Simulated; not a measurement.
SiMo₃ (Pm-3n), one atom moved along a line

Theory: DFT PBE, scalar-relativistic, plane waves, PAW. Cutoff 420 eV, Γ-centred 8×8×8 k-points, Gaussian smearing of 0.15 eV. No spin polarisation. Energies are free energies at this smearing, counted from the undisturbed cell; pressure is positive in compression.

The starting cell (relaxed at this level; it needn't be the usual structure):

```
Si Mo
1.0
     4.90645    0.00000    0.00000
     0.00000    4.90645    0.00000
     0.00000    0.00000    4.90645
Si Mo
2 6
Direct
  0.00000 0.00000 0.00000
  0.50000 0.50000 0.50000
  0.25000 0.00000 0.50000
  0.50000 0.75000 0.00000
  0.75000 0.00000 0.50000
  0.50000 0.25000 0.00000
  0.00000 0.50000 0.75000
  0.00000 0.50000 0.25000
```

Atom 1 (Si) is moved by x along the Cartesian unit vector (0.000, 0.000, 1.000); the cell and all other atoms stay fixed. The cell is metallic on the mesh throughout.

```
  x (Å)  ΔE (meV/cell) force along x on the moved atoms (eV/Å) pressure (GPa)
-0.3000              ?                                     3.12               ?
-0.1800          152.7                                     1.73             0.7
 0.0000            0.0                                     0.00             0.0
 0.1200           67.0                                    -1.13             0.3
 0.2400          276.2                                    -2.39             1.3
```

**Question.** Give the withheld values.

**Answer.** ΔE (meV/cell) at x (Å) = -0.3000: 441.1; pressure (GPa) at x (Å) = -0.3000: 2.0.

Cost: 5 runs of about 10 core-minutes in all, on AMD EPYC (Zen 3) (shared hosts).